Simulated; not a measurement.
# Magnetic states of FeAs

```
Fe As
1.0
     5.43900    0.00000    0.00000
     0.00000    3.37300    0.00000
     0.00000    0.00000    6.02800
Fe As
4 4
Direct
  0.99000 0.75000 0.19000
  0.01000 0.25000 0.81000
  0.51000 0.25000 0.69000
  0.49000 0.75000 0.31000
  0.80000 0.75000 0.58000
  0.20000 0.25000 0.42000
  0.70000 0.25000 0.08000
  0.30000 0.75000 0.92000
```

All energies were calculated with an electronic-structure code (r2SCAN; 500 eV; 5×7×4 Γ-centred mesh; fermi-dirac occupations of width 0.050 eV). The atoms are fixed and numbered as listed; spin is collinear, without spin-orbit coupling.

Different starts of the self-consistent cycle ended in different solutions. Their moments in μB:

| state | Fe1 | Fe2 | Fe3 | Fe4 | other atoms together | size of the net moment a cell |
| --- | --- | --- | --- | --- | --- | --- |
| A | 1.84 | -1.84 | -1.84 | 1.84 | 0.00 | 0.00 |
| B | 2.01 | 2.01 | 2.01 | 2.01 | -0.34 | 7.36 |
| C | 2.12 | 1.92 | 1.71 | -2.24 | -0.17 | 3.19 |
| D | 2.12 | 2.12 | -2.12 | -2.12 | 0.00 | 0.00 |
| E | 2.01 | -2.01 | 2.01 | -2.01 | 0.00 | 0.00 |
| F | 0.00 | 0.00 | 0.00 | 0.00 | 0.00 | 0.00 |

Site moments are taken in small spheres that don't touch (radius about 0.4 of the atom's shortest bond), so those of the magnetic atoms read low, and they needn't add up to the net moment. State F was run without spin polarisation.

Q: What is the order in energy at zero smearing?

A: State E (antiparallel, compensated) is lowest; D (antiparallel, compensated) lies 34 meV above it, C (antiparallel, not compensated) lies 43 meV above it, A (antiparallel, compensated) lies 52 meV above it, B (parallel moments) lies 65 meV above it, F (without moments) lies 202 meV above it, all counted an atom of the cell.

Q: Which states have a gap on the mesh, and what pressure does each exert on this cell?

A: A: no gap, -0.6 GPa; B: no gap, 3.0 GPa; C: no gap, 2.2 GPa; D: no gap, 3.4 GPa; E: no gap, 1.7 GPa; F: no gap, -10.1 GPa (positive in compression). Moments take up room: without them the pressure is lower, so that state wants a smaller cell.

Q: What does magnetism gain here?

A: 202 meV an atom of the cell, or 403 meV for each Fe atom, against state F, which has none. In a metal like this the level decides whether moments form at all, so this is no ordering energy.

Of 5 runs begun from atoms with typed moments, each in a different pattern, 1 ended in state E: one start isn't enough to call a state the ground state.

The cell is that of a Crystallography Open Database entry, unchanged.

Caveats: only orders that fit this cell and collinear spins were tried, so the true order may need a larger cell or canted moments; atoms and cell are not relaxed, and each state would relax in its own way; r2SCAN overestimates the moments and magnetic energies of itinerant metals, and can make a paramagnetic metal magnetic; the k mesh is coarse, so differences of a few meV are uncertain where a state is a metal; one start a pattern, so a lower state of the same pattern may exist; the atoms stand off equilibrium, with forces up to 0.8 eV/Å.
